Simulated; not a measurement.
TiPd:

```
Pd Ti
1.0
     3.18000    0.00000    0.00000
     0.00000    3.18000    0.00000
     0.00000    0.00000    3.18000
Pd Ti
1 1
Direct
  0.00000 0.00000 0.00000
  0.50000 0.50000 0.50000
```

Base run:

```yaml
Program: an electronic-structure code
Functional: PBEsol
Potentials_or_basis: built-in PAW
Cutoff: "420 eV (not typed: the program's choice for these potentials)"
k_mesh: 8 × 8 × 8
Occupations: fermi-dirac, width 0.05 eV
Spin: no spin polarisation
```

Its results: band gap on the k mesh none (metal or under the smearing width); pressure -6.8 GPa.

**Question.** After a change of settings the same cell gave: band gap on the k mesh none (metal or under the smearing width); pressure 5.7 GPa. Which change was it?
A. k mesh from 8 × 8 × 8 to 6 × 6 × 6; spin from no spin polarisation to spin-orbit coupling, no magnetisation; potential files from those of the base run to others of the same set
B. functional from PBEsol to PBE; occupations from fermi-dirac, width 0.05 eV to gaussian, width 0.012 eV
C. functional from PBEsol to BLYP
D. functional from PBEsol to RPBE

**Answer.** C.

BLYP binds less tightly than PBEsol, so the same cell stands under more pressure.

Caveats: the PAW data sets come from PBE, with cores solved anew for the run's functional, which leaves a small shift of forces and pressure.

Time and hardware: 7 timed runs behind this (inputs of 2 atoms) took 0.33 to 3.3 s of wall time each (median 0.61 s), on 2 threads of AMD EPYC 9R45 (Zen 5). Among them: PBE single point, 0.33 s; RPBE band structure, 0.59 s; BLYP band structure, 0.63 s; PBEsol band structure with spin-orbit coupling, 3.3 s. Each time covers all that its run computed. The hosts were shared, so the times are rough. The program was a development build.
